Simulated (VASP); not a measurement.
Write the native input for VASP 6.6.1 that does the following.

```yaml
Task: single point
Functional: PBEsol
Potentials_or_basis: VASP PAW PBE potentials, release 64 (W_sv, O)
Cutoff: 520 eV
k_mesh: 6 × 6 × 6
Occupations: gaussian, width 0.1 eV
Spin: no spin polarisation
Dipole_correction: no
Further_INCAR_settings: ALGO = Normal; EDIFF = 1e-06; NBANDS = 24
```

The structure of WO3 lies in POSCAR:

```
WO3
1.0
    3.8062047500      0.0000000000      0.0000000000
    0.0000000000      3.8062047500      0.0000000000
    0.0000000000      0.0000000000      3.8062047500
W O
1 3
Direct
    0.0000000000      0.0000000000      0.0000000000
    0.0000000000      0.0000000000      0.5000000000
    0.0000000000      0.5000000000      0.0000000000
    0.5000000000      0.0000000000      0.0000000000
```

The cell comes from a database or a generator and needn't be the stable form of this composition.

The input as run:

INCAR

```
SYSTEM = WO3
ALGO     = Normal         ! electronic algorithm
EDIFF    = 1E-6           ! SCF threshold, eV
ENCUT    = 520            ! plane-wave cutoff, eV
GGA      = PS             ! functional
ISIF     = 2              ! what is computed and relaxed
ISMEAR   = 0              ! smearing method
LASPH    = .TRUE.         ! aspherical terms in the spheres
LCHARG   = .FALSE.        ! write CHGCAR
LREAL    = .FALSE.        ! projectors in reciprocal space
LWAVE    = .FALSE.        ! write WAVECAR
NBANDS   = 24             ! bands
NELM     = 100            ! most SCF steps
PREC     = Accurate       ! precision mode
SIGMA    = 0.1            ! smearing width, eV
```

KPOINTS

```
k-points
0
G
  6 6 6
  0 0 0
```

Potentials or basis: VASP PAW PBE potentials, release 64 (W_sv, O).

The run is started by

```bash
$ cat potpaw_PBE.64/W_sv/POTCAR potpaw_PBE.64/O/POTCAR > POTCAR
$ mpirun -np 1 vasp_std > vasp.out
```

It gave:

- Pressure: 0.4 GPa
- Band gap on the k mesh: 0.54 eV, indirect (least direct gap 1.61 eV)

Caveat: the PAW data sets were made with another functional, which shifts forces and pressure a little; spin-orbit coupling is left out, which moves the levels of the heavy elements.

Wall time 13 s on 1 thread of Intel(R) Xeon(R) 6975P-C (Granite Rapids), on a shared host, peak memory 0.16 GiB.
